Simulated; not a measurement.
# NbC (P6_3/mmc)

Level of theory: DFT PBE, scalar-relativistic, plane waves, PAW.

Cutoff 420 eV; k points 18×18×10 on the computed 4-atom cell (Γ-centred); Gaussian smearing, width 0.10 eV; no spin polarisation.

The structure is relaxed at this level of theory with its symmetry kept, and needn't be the ground state of this composition.

Space group P6_3/mmc (No. 194). a = 3.119 Å, b = 3.119 Å, c = 5.344 Å, α = 90.00°, β = 90.00°, γ = 120.00°
```csv
atom,site,symmetry,x,y,z
Nb,2c,-6m2,0.6667,0.3333,0.7500
C,2a,-3m.,0.0000,0.0000,0.0000
```

Problem. Formation energy from the elements' standard states (uncorrected)?

Solution. -0.443 eV/atom.

Problem. Kohn–Sham band gap?

Solution. none (metal).

Problem. Density of states at the Fermi level?

Solution. 1.7 states/eV per cell.

Problem. Orbital (Löwdin) character within 0.5 eV of the Fermi level?

Solution. Nb 4d 67 %, C 2p 30 %.

Problem. Bader charge by site (e)?

Solution. Nb (2 in the cell) 1.68, C (2 in the cell) -1.68.

Another cell of NbC relaxed alike, in Fm-3m, lies 100 meV/atom lower, so this cell isn't the stable form at this level.

It was relaxed from a Materials Project cell. Löwdin shares on free-atom orbitals overweight diffuse shells.

Wall times, where recorded: PBE cell relaxation (2 runs, 2 to 4 atoms), 38 to 67 s each; PBE single point (4 atoms), 66 s. They ran on one thread of Intel Xeon at 2.7 GHz. The times give a sense of scale, and aren't a controlled comparison. The hosts were shared, so the times are rough. The program was a development build.
